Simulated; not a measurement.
Starting structure, Ni put at a top P site (AlP, F-43m (No. 216), (1 1 0) face):

```
CELL_PARAMETERS angstrom
3.87390 0.00000 0.00000
0.00000 5.47852 0.00000
0.00000 0.00000 24.81085
ATOMIC_POSITIONS crystal
Al 0.50000 0.50000 0.34259
P 0.00000 0.25000 0.34259
Al 0.00000 0.00000 0.42066
P 0.50000 0.75000 0.42066
Al 0.50000 0.49928 0.50177
P 0.00000 0.25217 0.49921
Al 0.00000 0.93001 0.55960
P 0.50000 0.72521 0.58275
Ni 0.50000 0.72521 0.67626
```

All numbers below come from DFT r2SCAN, scalar-relativistic, plane waves, PAW. Cutoff 500 eV; k points 7×5×1 on the computed 9-atom cell (Γ-centred); Gaussian smearing, width 0.05 eV; collinear spin from starting moments 0 0 0 0 0 0 0 0 2 μB. A dipole correction removes the field between periodic images along c.

Atoms 1, 2, 3, 4 (counted from 1) are held. The cell is fixed. Force threshold 0.03 eV/Å.

**Question.** Where does it end?

**Answer.** The energy falls by 2.801 eV in 29 steps, to:

```
CELL_PARAMETERS angstrom
3.87390 0.00000 0.00000
0.00000 5.47852 0.00000
0.00000 0.00000 24.81085
ATOMIC_POSITIONS crystal
Al 0.50000 0.50000 0.34259
P 0.00000 0.25000 0.34259
Al 0.00000 0.00000 0.42066
P 0.50000 0.75000 0.42066
Al 0.50000 0.51940 0.50378
P 0.00000 0.25276 0.49891
Al 0.00000 0.93993 0.56867
P 0.50000 0.73093 0.58755
Ni 0.50000 0.09137 0.52978
```

The end is the local minimum or symmetric point that this start leads to. The slab is only 5.8 Å thick, so the energy isn't converged with thickness.

Cost: 1 run of about 66 core-minutes, on Intel Xeon 6975P-C (Granite Rapids) (shared hosts).